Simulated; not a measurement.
HgTe: a faulty run and its cure

The input below was meant for crystalline HgTe, with PBE, plane waves and PAW.

```yaml
crystal:
  lattice:
    - [4.6554375016, 0.0, 0.0]
    - [-2.3277187508, 4.0317271421, 0.0]
    - [0.0, 0.0, 10.42318864]
  atoms:
    - { symbol: Hg, position: [0.31614153, 0.31614153, 0.0] }
    - { symbol: Hg, position: [0.0, 0.68385847, 0.6666666667] }
    - { symbol: Hg, position: [0.68385847, 0.0, 0.3333333333] }
    - { symbol: Te, position: [0.48557095, 0.48557095, 0.5] }
    - { symbol: Te, position: [0.0, 0.51442905, 0.1666666667] }
    - { symbol: Te, position: [0.51442905, 0.0, 0.8333333333] }
basis:
  ecutwfc: 420
kpoints:
  mp_grid: { grid: [6, 6, 4] }
hamiltonian:
  xc: pbe
scf:
  occupations: { method: gaussian, width: 0.02 }
output:
  forces: true
  stress: true
  eigenvalues: true
magnetization:
  spin_orbit: true
```

Command:

```bash
dft run input.yaml --threads 1 --pin off --max-ram 2560MiB --backend cpu --events-out ev --progress --plain --runs-dir out
```

Output, shortened:

```text
Error: inconsistent input (magnetization.spin_orbit, magnetization.noncollinear): true requires noncollinear: true — spin–orbit coupling acts on 2-spinor wavefunctions; set both flags
```

**Question.** What is wrong, and how is it cured?

**Answer.** The fault is spin-orbit coupling without non-collinear spin. The coupling acts on two-component spinors. The cure is the spin-orbit key removed, as no coupling was intended (to keep it, non-collinear spin must be switched on).

Fix:

```diff
-magnetization:
-  spin_orbit: true
```

With the mended input the run converges and gives a pressure of 1.05 GPa, a gap on the mesh of 0.65 eV.

Time of the mended run: 78 s on 1 thread of AMD EPYC (Zen 3), with other jobs on the host, peak memory 0.54 GiB.

This form isn't the usual stable structure of the compound.